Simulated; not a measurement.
The system is Zn2SeS.

```
CELL_PARAMETERS angstrom
1.95375 1.12800 6.38365
-1.95375 1.12800 6.38365
0.00000 -2.25600 6.38365
ATOMIC_POSITIONS crystal
Se 0.62453 0.62453 0.62453
Zn 0.49638 0.49638 0.49638
Zn 0.00374 0.00374 0.00374
S 0.12535 0.12535 0.12535
```

The cell comes from a database or a generator and needn't be the stable form of this composition.

Base run:

* Program: an electronic-structure code
* Functional: HSE06
* Potentials or basis: built-in PAW
* Cutoff: 420 eV (not typed: the program's choice for these potentials)
* k mesh: 5 × 5 × 5
* Occupations: fermi-dirac, width 0.05 eV
* Spin: no spin polarisation

Its results: band gap on the k mesh 2.63 eV, direct; pressure 1.5 GPa; largest force 0.035 eV/Å.

Question: The run is repeated on the same cell with these changes: functional from HSE06 to PBE0. What comes out?

Answer: Band gap on the k mesh 3.27 eV, direct; pressure 1.2 GPa; largest force 0.034 eV/Å.

Caveats: odd divisions of the mesh miss points on the zone boundary, where band edges often lie, so the gap on the mesh can be too wide; the PAW data sets come from PBE, with cores solved anew for the run's functional, which leaves a small shift of forces and pressure; the density of states is complete only up to the lowest level of the last band computed; the thresholds are loose for stress.

Time and hardware: of two timed runs behind this (inputs of 4 atoms), the shorter took 48 s of wall time and the longer 57 s, on 2 threads of Intel Xeon 6975P-C (Granite Rapids). Launch command: `dft run input.yaml --threads 2 --pin off --max-ram 5632MiB --backend cpu --events-out ev --progress --plain --runs-dir out`. The hosts were shared, and the program was a development build.
